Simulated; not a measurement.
# SrTl: the effect of functional

SrTl:

```xyz
2
Lattice="4.0320 0.0000 0.0000 0.0000 4.0320 0.0000 0.0000 0.0000 4.0320" Properties=species:S:1:pos:R:3 pbc="T T T"
Tl    2.0160    2.0160    2.0160
Sr    0.0000    0.0000    0.0000
```

Alike in all runs:

* Program: an electronic-structure code
* Task: projected density of states
* Potentials or basis: built-in PAW
* k mesh: 4 × 4 × 4
* Occupations: fermi-dirac, width 0.05 eV
* Spin: no spin polarisation

```tsv
functional	cutoff	pressure (GPa)
LDA	420 eV (not typed: the program's choice for these potentials)	-1.9
PBEsol	420 eV (not typed: the program's choice for these potentials)	-0.4
r2SCAN	500 eV (not typed: the program's choice for these potentials)	0.4
HSE06	420 eV (not typed: the program's choice for these potentials)	?
PBE0	420 eV (not typed: the program's choice for these potentials)	0.5
r2SCAN0	500 eV (not typed: the program's choice for these potentials)	0.0
```

Problem. What does the run with functional HSE06 give?

Solution. Pressure 1.1 GPa.

Caveats: all runs use coarse meshes; the PAW data sets come from PBE, with cores solved anew for the run's functional, which leaves a small shift of forces and pressure; the thresholds are loose for stress (some runs).

Run times: 6 timed runs behind this (inputs of 2 atoms) took 1.1 to 16 s of wall time each (median 6.9 s), on 2 threads of Arm Neoverse V2. Launch command: `dft run input.yaml --threads 2 --pin off --max-ram 5632MiB --backend cpu --events-out ev --progress --plain --runs-dir out`. The hosts were shared, so the times are rough. The program was a development build.
